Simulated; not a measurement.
**KF: I on a F site**

These are results of DFT PBE, scalar-relativistic, plane waves, PAW, not measurements. (420 eV cutoff, 2×2×2 k-mesh, shifted by half a step, Gaussian smearing of 0.01 eV, collinear spin in charge +1, -1 alone)

Host crystal, relaxed:

```xyz
2
Lattice="0.0000 2.7103 2.7103 2.7103 0.0000 2.7103 2.7103 2.7103 0.0000" Properties=species:S:1:pos:R:3 pbc="T T T"
K     0.0000    0.0000    0.0000
F     2.7103    2.7103    2.7103
```

Supercell of 40 atoms, rows in host cell vectors: 0 -3 2; 2 1 0; -3 2 1. Atoms relax at the host's cell, keeping the symmetry that the supercell leaves at the site. The cell is small, so energies carry finite-size errors of tenths of an eV. The host's Kohn–Sham gap is 5.96 eV. Atoms are taken from and returned to the elements' standard states. Charged cells are corrected for image charges with the computed static dielectric tensor (mean 6.5) and aligned with the host's potential at far atoms (alignment terms reach 0.48 eV; the program doubts the alignment in some charges, where it is up to 0.48 eV). No band-filling term is added, and the Fermi level counts from the host's valence band top.

Spin-orbit coupling is left out, which matters for the bands and energies of heavy elements. Starting moments were lost in some runs.

Defect: I on a F site at (0.500, 0.500, 0.500) of the host cell.

Question: What is the formation energy of the neutral defect?

Answer: 4.35 eV.

Question: Does the neutral defect carry a moment, and how do its surroundings relax?

Answer: The neutral run had no spin polarisation, so a moment wasn't tested. The nearest neighbours before are 6 K at 2.71 Å; after relaxation the atoms near the site are 2 K at 3.04 Å, 4 K at 3.11 Å; the largest move is 0.40 Å.

Question: Charges +1, 0, -1 were computed. Which is stable where in the gap?

Answer: Among the charges computed the stable one is +1 at the valence band top, changing to 0 at 0.47 eV. In charge -1 the extra carrier would gain by moving to a band edge of the host, so it isn't bound in the gap. In charge +1, -1 the cell has partly filled bands: a level of the defect may be part filled, the carrier may sit in the host's bands, or levels may cross between the k points, so transitions that involve it are doubtful. Levels between neighbouring charges: (+1/0) 0.47 eV, (0/-1) 6.77 eV.

Timing: 7 of the runs behind this took 3.5 to 50 s of wall time each (median 13 s), on 1 to 4 threads (processor not recorded). Among them: PBE single point, 3.5 s on 4 threads; PBE relaxation (3 runs), 24 to 50 s each on 4 threads. Launch command of the longest: `dft run input.yaml --threads 4 --pin off --max-ram 6144MiB --backend cpu --events-out ev --progress --plain --runs-dir out`. The times give a sense of scale, and aren't a controlled comparison. The program was a development build.
